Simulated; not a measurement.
# Ti4O5: how the energy converges with the cutoff

Ti4O5, P1, a = 5.083 Å, b = 5.081 Å, c = 5.026 Å, α, β, γ = 98.9°, 100.2°, 132.3°. The program: PBE, PAW, cutoff varied, Γ-centred 8×8×6 mesh on 9 atoms, Gaussian smearing 0.10 eV; no spin polarisation. Single points at one geometry with displaced atoms, the cutoff alone changed; ΔE is the energy at zero smearing over the run at 600 eV. The runs up to 350 eV lie under the cutoff recommended for these PAW datasets.

```tsv
cutoff (eV)	ΔE (meV/atom)
200	5654.46
250	1460.60
300	320.77
350	55.90
420	?
```

Task: Assume ΔE falls exponentially with the cutoff, fit y = ln ΔE against x, the cutoff in eV, to the other rows, and predict the missing value.

Result: y = 8.640, 7.287, 5.771, 4.024. Means x = 275.0, y = 6.4305; Σ(Δx)² = 12500, ΣΔxΔy = -384.1; the slope is their ratio. y = 14.88 − 0.03073 x, a factor of ten per 75 eV. At 420 eV this gives ΔE = 7.20 meV/atom. The run gave 4.17, a ratio of 1.73. Between neighbouring rows the decay runs from a factor of ten per 62 eV to one per 85 eV, so one exponential is only a rough guide.

Cost: 6 runs of about 6.6 core-minutes in all, on Intel Xeon Processor @ 2.70GHz (shared hosts).